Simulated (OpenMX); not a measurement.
# MnAu (P1) in OpenMX: convergence with VNA

Aim: find how far VNA must go before the results for MnAu settle, at PBE. This setting moves, with any that are tied to it; all else stays.

Program: OpenMX 3.8.5. These are calculated values, not measurements. Logs are shortened: lines on timing, memory, paths and dates and some standing lists are left out, and cuts for length are marked.

## (1) The cell of the first run

The typed cell holds 2 atoms: a = 3.208 Å, b = 3.208 Å, c = 3.208 Å, α = 90.00°, β = 90.00°, γ = 90.00°.

The cell comes from a database or a generator and needn't be the stable form of this composition.

The cell isn't the ideal one: atoms moved at random, drawn with an rms of 0.15 Å.

## (2) With VNA 1 3

The input, MnAu.dat:

```
System.CurrrentDirectory             ./
System.Name                          MnAu
DATA.PATH                            ./DFT_DATA13
level.of.stdout                      1
level.of.fileout                     0
Species.Number                       2
<Definition.of.Atomic.Species
  Au  Au7.0-s3p2d2           Au_PBE13
  Mn  Mn6.0-s2p2d1           Mn_PBE13
Definition.of.Atomic.Species>

Atoms.Number                         2
Atoms.SpeciesAndCoordinates.Unit     Ang
<Atoms.SpeciesAndCoordinates
    1  Au    0.0665545644    0.0514235696   -0.0511348714   8.500  8.500
    2  Mn    1.7265501191    1.4992772521    1.5363621431   9.500  5.500
Atoms.SpeciesAndCoordinates>

Atoms.UnitVectors.Unit               Ang
<Atoms.UnitVectors
     3.2077580700    0.0000000000    0.0000000000
     0.0000000000    3.2077580700    0.0000000000
     0.0000000000    0.0000000000    3.2077580700
Atoms.UnitVectors>

scf.XcType                           GGA-PBE
scf.SpinPolarization                 on
scf.ElectronicTemperature            580.226
scf.energycutoff                     400.0
scf.maxIter                          160
scf.EigenvalueSolver                 band
scf.Kgrid                            7 7 7
scf.Mixing.Type                      rmm-diisk
scf.Init.Mixing.Weight               0.01
scf.Min.Mixing.Weight                0.001
scf.Max.Mixing.Weight                0.2
scf.Mixing.History                   40
scf.Mixing.StartPulay                15
scf.criterion                        1.0e-8
scf.stress.tensor                    on
MD.Type                              nomd
scf.BufferL.VNA                      1
scf.RadialF.VNA                      3
```

Potentials or basis: OpenMX 2013 PBE set, Au7.0-s3p2d2, Mn6.0-s2p2d1, grid cutoff 400 Ry.

Started as:

```console
> openmx MnAu.dat -nt 1 > MnAu.std
```

Run time: 1.7 min. Hardware: 1 thread of Arm Neoverse V2, shared host; peak memory 0.71 GiB.

What came out:

```yaml
Free_energy: -5728.8144 eV
Pressure: 10.4 GPa
Largest_force: 0.966 eV/Å
Band_gap_on_the_k_mesh: none (metal or under the smearing width)
Net_moment: 4.32 μB per cell
Site_moments: Au -0.14; Mn +4.46 μB
Mulliken_charges: Au -0.49; Mn +0.49 e
```

## (3) With VNA 2 4

Edit MnAu.dat of step 2 so:

```diff
@@ -41,3 +41,3 @@
 MD.Type                              nomd
-scf.BufferL.VNA                      1
-scf.RadialF.VNA                      3
+scf.BufferL.VNA                      2
+scf.RadialF.VNA                      4
```

Potentials or basis: OpenMX 2013 PBE set, Au7.0-s3p2d2, Mn6.0-s2p2d1, grid cutoff 400 Ry.

Started as:

```console
> openmx MnAu.dat -nt 1 > MnAu.std
```

Run time: 1.7 min. Hardware: 1 thread of Arm Neoverse V2, shared host; peak memory 0.72 GiB.

What came out:

```yaml
Free_energy: -5728.9461 eV
Pressure: 8.1 GPa
Largest_force: 0.964 eV/Å
Band_gap_on_the_k_mesh: none (metal or under the smearing width)
Net_moment: 4.32 μB per cell
Site_moments: Au -0.11; Mn +4.43 μB
Mulliken_charges: Au -0.47; Mn +0.47 e
```

## (4) With VNA 3 6

Edit MnAu.dat of step 3 so:

```diff
@@ -41,3 +41,3 @@
 MD.Type                              nomd
-scf.BufferL.VNA                      2
-scf.RadialF.VNA                      4
+scf.BufferL.VNA                      3
+scf.RadialF.VNA                      6
```

Started as:

```console
> openmx MnAu.dat -nt 1 > MnAu.std
```

It took 2 min on 1 thread of Arm Neoverse V2, shared host; peak memory 0.72 GiB.

What came out:

* Free energy: -5729.0232 eV
* Pressure: 7.6 GPa
* Largest force: 0.977 eV/Å
* Band gap on the k mesh: none (metal or under the smearing width)
* Net moment: 4.32 μB per cell
* Site moments: Au -0.10; Mn +4.42 μB
* Mulliken charges: Au -0.48; Mn +0.48 e

## (5) With VNA 4 8

Edit MnAu.dat of step 4 so:

```diff
@@ -41,3 +41,3 @@
 MD.Type                              nomd
-scf.BufferL.VNA                      3
-scf.RadialF.VNA                      6
+scf.BufferL.VNA                      4
+scf.RadialF.VNA                      8
```

Started as:

```console
> openmx MnAu.dat -nt 1 > MnAu.std
```

Run time: 2 min. Hardware: 1 thread of Arm Neoverse V2, shared host; peak memory 0.77 GiB.

What came out:

```yaml
Free_energy: -5729.0565 eV
Pressure: 7.2 GPa
Largest_force: 0.977 eV/Å
Band_gap_on_the_k_mesh: none (metal or under the smearing width)
Net_moment: 4.32 μB per cell
Site_moments: Au -0.10; Mn +4.42 μB
Mulliken_charges: Au -0.48; Mn +0.48 e
```

## (6) With VNA 5 10

Edit MnAu.dat of step 5 so:

```diff
@@ -41,3 +41,3 @@
 MD.Type                              nomd
-scf.BufferL.VNA                      4
-scf.RadialF.VNA                      8
+scf.BufferL.VNA                      5
+scf.RadialF.VNA                      10
```

Potentials or basis: OpenMX 2013 PBE set, Au7.0-s3p2d2, Mn6.0-s2p2d1, grid cutoff 400 Ry.

Started as:

```console
> openmx MnAu.dat -nt 1 > MnAu.std
```

Wall time 1.8 min (1 thread of Arm Neoverse V2, shared host); peak memory 0.79 GiB.

Results:

| Item | Value |
| --- | --- |
| Free energy | -5729.0712 eV |
| Pressure | 7.2 GPa |
| Largest force | 0.981 eV/Å |
| Band gap on the k mesh | none (metal or under the smearing width) |
| Net moment | 4.32 μB per cell |
| Site moments | Au -0.10; Mn +4.42 μB |
| Mulliken charges | Au -0.48; Mn +0.48 e |

## (7) With VNA 6 12

Edit MnAu.dat of step 6 so:

```diff
@@ -41,3 +41,3 @@
 MD.Type                              nomd
-scf.BufferL.VNA                      5
-scf.RadialF.VNA                      10
+scf.BufferL.VNA                      6
+scf.RadialF.VNA                      12
```

Started as:

```console
> openmx MnAu.dat -nt 1 > MnAu.std
```

Wall time 1.9 min (1 thread of Arm Neoverse V2, shared host); peak memory 0.8 GiB.

What came out:

```
Free energy            : -5729.0781 eV
Pressure               : 7.2 GPa
Largest force          : 0.979 eV/Å
Band gap on the k mesh : none (metal or under the smearing width)
Net moment             : 4.32 μB per cell
Site moments           : Au -0.10; Mn +4.42 μB
Mulliken charges       : Au -0.48; Mn +0.48 e
```

## (8) With VNA 6 16

Edit MnAu.dat of step 7 so:

```diff
@@ -42,2 +42,2 @@
 scf.BufferL.VNA                      6
-scf.RadialF.VNA                      12
+scf.RadialF.VNA                      16
```

Potentials or basis: OpenMX 2013 PBE set, Au7.0-s3p2d2, Mn6.0-s2p2d1, grid cutoff 400 Ry.

Started as:

```console
> openmx MnAu.dat -nt 1 > MnAu.std
```

MnAu.out:

```text
Required cutoff energy (Ryd) for 3D-grids = 400.0000
      Used cutoff energy (Ryd) for 3D-grids = 429.7529, 429.7529, 429.7529
  Num. of grids of a-, b-, and c-axes = 40, 40, 40

  Num.Grid1.    40
  Num.Grid2.    40
  Num.Grid3.    40

  Cell_Volume =    222.741595418866 (Bohr^3)
  GridVol     =      0.003480337428 (Bohr^3)
  Cell vectors (bohr) of the grid cell (gtv)
    gtv_a =  0.151544594749,  0.000000000000,  0.000000000000
    gtv_b =  0.000000000000,  0.151544594749,  0.000000000000
    gtv_c =  0.000000000000,  0.000000000000,  0.151544594749
    |gtv_a| =  0.151544594749
    |gtv_b| =  0.151544594749
    |gtv_c| =  0.151544594749

***********************************************************

***********************************************************
                  SCF history at MD= 1
***********************************************************

   SCF=   1  NormRD=  1.000000000000  Uele= -36.141397447739
   SCF=   2  NormRD=  3.940098512131  Uele= -36.127156839821
   SCF=   3  NormRD=  3.916417512082  Uele= -36.125993038711
   SCF=   4  NormRD=  2.479232957155  Uele= -36.038320702767
   SCF=   5  NormRD=  1.926476430423  Uele= -36.049733420459
   SCF=   6  NormRD=  1.536856580462  Uele= -36.128760790124
   SCF=   7  NormRD=  1.250492120996  Uele= -36.201199182050
   SCF=   8  NormRD=  1.020879753803  Uele= -36.249282787380
   SCF=   9  NormRD=  0.835356661103  Uele= -36.280278972061
   SCF=  10  NormRD=  0.684820562182  Uele= -36.300289792088
[... 4 lines left out ...]
   SCF=  15  NormRD=  0.182892814541  Uele= -36.334005882527
   SCF=  16  NormRD=  0.029035291283  Uele= -36.340656332633
   SCF=  17  NormRD=  0.016082644839  Uele= -36.339911287367
   SCF=  18  NormRD=  0.013262325611  Uele= -36.342940990016
   SCF=  19  NormRD=  0.001754609705  Uele= -36.340590181385
   SCF=  20  NormRD=  0.000196007125  Uele= -36.340598670272
   SCF=  21  NormRD=  0.000095757393  Uele= -36.340715358758
   SCF=  22  NormRD=  0.000028064517  Uele= -36.340686917400
   SCF=  23  NormRD=  0.000015280779  Uele= -36.340691052053
   SCF=  24  NormRD=  0.000007092713  Uele= -36.340691055930

***********************************************************
        Total energy (Hartree) at MD = 1
***********************************************************

  Uele.        -36.340691055930

  Ukin.         95.081556928869
  UH0.       -2370.300556601451
  UH1.           0.011499934101
  Una.         -83.663751987730
  Unl.         -16.999719160441
  Uxc0.        -15.966055499376
  Uxc1.        -12.525873175955
  Ucore.      2193.822929759191
  Uhub.          0.000000000000
  Ucs.           0.000000000000
  Uzs.           0.000000000000
  Uzo.           0.000000000000
[... 96 lines left out ...]

   [... 169 further k-points ...]

   kloop=171
   k1=   0.00000 k2=  -0.00000 k3=   0.00000

    1   -3.13894429814343  -2.96976534976351
    2   -2.25373016099301  -2.24953888871570
    3   -2.25366681550457  -2.24948209035706
    4   -2.25319910113691  -2.24903978226291
    5   -1.99256430498899  -1.82643611348484
    6   -1.99229945548106  -1.82629871365247
[... 17 lines left out ...]
   24    0.53935130251539   0.57394216646938
   25    0.78395074013905   0.82968796526592
   [... 7 higher levels ...]

***********************************************************
                   Mulliken populations
***********************************************************

  Total spin moment (muB)   4.318152892

                    Up spin      Down spin     Sum           Diff
      1   Au      8.692407711  8.789484502  17.481892214  -0.097076791
      2   Mn      9.466668734  5.051439052  14.518107786   4.415229682

 Sum of MulP: up   =    18.15908 down          =    13.84092
              total=    32.00000 ideal(neutral)=    32.00000

  Decomposed Mulliken populations

    1   Au          Up spin      Down spin     Sum           Diff
            multiple
  s           0    0.436526711  0.539937933   0.976464644  -0.103411222
   sum over m      0.436526711  0.539937933   0.976464644  -0.103411222
  s           1   -0.000334198  0.005552065   0.005217867  -0.005886263
   sum over m     -0.000334198  0.005552065   0.005217867  -0.005886263
  s           2    0.005989236  0.007548182   0.013537418  -0.001558946
   sum over m      0.005989236  0.007548182   0.013537418  -0.001558946
   sum over m+mul  0.442181749  0.553038180   0.995219929  -0.110856431
  px          0    0.996333773  0.996420900   1.992754674  -0.000087127
  py          0    0.996411601  0.996487936   1.992899537  -0.000076334
  pz          0    0.996410277  0.996498637   1.992908914  -0.000088361
   sum over m      2.989155651  2.989407474   5.978563125  -0.000251822
  px          1    0.136921631  0.176101012   0.313022642  -0.039179381
  py          1    0.136688742  0.175988363   0.312677105  -0.039299622
  pz          1    0.136946947  0.176084501   0.313031448  -0.039137554
   sum over m      0.410557319  0.528173876   0.938731195  -0.117616557
   sum over m+mul  3.399712971  3.517581350   6.917294320  -0.117868379
  d3z^2-r^2   0    0.973849578  0.943698578   1.917548156   0.030151000
  dx^2-y^2    0    0.973633726  0.944143859   1.917777586   0.029489867
  dxy         0    0.949140614  0.928124531   1.877265145   0.021016084
  dxz         0    0.947707338  0.926800549   1.874507887   0.020906789
  dyz         0    0.948973259  0.927957044   1.876930303   0.021016215
   sum over m      4.793304515  4.670724561   9.464029076   0.122579954
  d3z^2-r^2   1    0.020519222  0.019090925   0.039610148   0.001428297
  dx^2-y^2    1    0.020415914  0.018991638   0.039407551   0.001424276
  dxy         1    0.005593770  0.003574735   0.009168506   0.002019035
  dxz         1    0.005155883  0.002991294   0.008147177   0.002164589
  dyz         1    0.005523687  0.003491820   0.009015507   0.002031868
   sum over m      0.057208477  0.048140412   0.105348888   0.009068065
   sum over m+mul  4.850512992  4.718864972   9.569377964   0.131648019

    2   Mn          Up spin      Down spin     Sum           Diff
            multiple
  s           0    1.001215739  1.002706313   2.003922052  -0.001490574
   sum over m      1.001215739  1.002706313   2.003922052  -0.001490574
  s           1    0.411817331  0.314229397   0.726046728   0.097587934
   sum over m      0.411817331  0.314229397   0.726046728   0.097587934
   sum over m+mul  1.413033070  1.316935710   2.729968780   0.096097360
  px          0    0.999567153  1.001334322   2.000901475  -0.001767169
  py          0    0.999569160  1.001321441   2.000890600  -0.001752281
  pz          0    0.999557782  1.001329199   2.000886981  -0.001771418
   sum over m      2.998694094  3.003984962   6.002679056  -0.005290867
  px          1    0.099744936  0.067464680   0.167209616   0.032280256
  py          1    0.099571151  0.067443562   0.167014713   0.032127590
  pz          1    0.099794068  0.067474186   0.167268253   0.032319882
   sum over m      0.299110156  0.202382427   0.501492583   0.096727728
   sum over m+mul  3.297804250  3.206367389   6.504171639   0.091436861
  d3z^2-r^2   0    0.975279039  0.045657138   1.020936177   0.929621901
  dx^2-y^2    0    0.974909748  0.045735997   1.020645745   0.929173751
  dxy         0    0.936127555  0.143606283   1.079733837   0.792521272
  dxz         0    0.933657850  0.148938670   1.082596520   0.784719180
  dyz         0    0.935857223  0.144197865   1.080055089   0.791659358
   sum over m      4.755831414  0.528135953   5.283967367   4.227695462
   sum over m+mul  4.755831414  0.528135953   5.283967367   4.227695462

***********************************************************
       xyz-coordinates (Ang) and forces (Hartree/Bohr)
***********************************************************

<coordinates.forces
  2
    1    Au     0.06655   0.05142  -0.05113   0.006914499889 -0.017607101479 -0.002025483394
    2    Mn     1.72655   1.49928   1.53636  -0.007024971820  0.017507905763  0.002089871002
coordinates.forces>

***********************************************************
       Fractional coordinates of the final structure
***********************************************************

     1     Au     0.02074799998866   0.01603099999371   0.98405899999809
     2     Mn     0.53824199999597   0.46739100000144   0.47895199998671
```

MnAu.std:

```text
*******************************************************
 Welcome to OpenMX   Ver. 3.8.5
 Copyright (C), 2002-2014, T. Ozaki
 OpenMX comes with ABSOLUTELY NO WARRANTY.
 This is free software, and you are welcome to
 redistribute it under the constitution of the GNU-GPL.
*******************************************************
[... 216 lines left out ...]
  Uzs   =       0.000000000000
  Uzo   =       0.000000000000
  Uef   =       0.000000000000
  UvdW  =       0.000000000000
  Utot  =    -210.539969802792

*******************************************************
             MD or geometry opt. at MD = 1
*******************************************************

outputting data on grids to files...

The calculation was normally finished.
```

It took 1.9 min on 1 thread of Arm Neoverse V2, shared host; peak memory 0.87 GiB.

Results:

```yaml
Free_energy: -5729.0875 eV
Pressure: 7.2 GPa
Largest_force: 0.978 eV/Å
Band_gap_on_the_k_mesh: none (metal or under the smearing width)
Net_moment: 4.32 μB per cell
Site_moments: Au -0.10; Mn +4.42 μB
Mulliken_charges: Au -0.48; Mn +0.48 e
```

## (9) Summary

| VNA | energy less the tightest run, at zero smearing (meV/atom) | pressure (GPa) | largest force (eV/Å) | largest site moment (μB) | SCF cycles | CPU time (s) | peak memory (GiB) |
| --- | --- | --- | --- | --- | --- | --- | --- |
| 1 3 | 136.36 | 10.43 | 0.966 | 4.46 | 24 | 100 | 0.71 |
| 2 4 | 70.65 | 8.13 | 0.964 | 4.43 | 24 | 100 | 0.72 |
| 3 6 | 32.22 | 7.64 | 0.977 | 4.42 | 28 | 120 | 0.72 |
| 4 8 | 15.52 | 7.22 | 0.977 | 4.42 | 28 | 120 | 0.77 |
| 5 10 | 8.14 | 7.16 | 0.981 | 4.42 | 24 | 110 | 0.79 |
| 6 12 | 4.68 | 7.21 | 0.979 | 4.42 | 24 | 110 | 0.8 |
| 6 16 | 0.00 | 7.19 | 0.978 | 4.42 | 24 | 110 | 0.87 |

Against the tightest run, the pressure stays within 0.1 GPa from 4 8 on; the largest force stays within 0.005 eV/Å from 3 6 on; the largest site moment stays within 0.02 μB from 2 4 on. Not settled before the last step: the energy (to 1 meV/atom). The tightest run that finished is the yardstick and may itself not be fully converged.

Caveats: the transition metal has a single d function, too few for pressures, volumes and moments; the basis of atomic orbitals isn't converged, which shifts pressures, moduli and gaps.
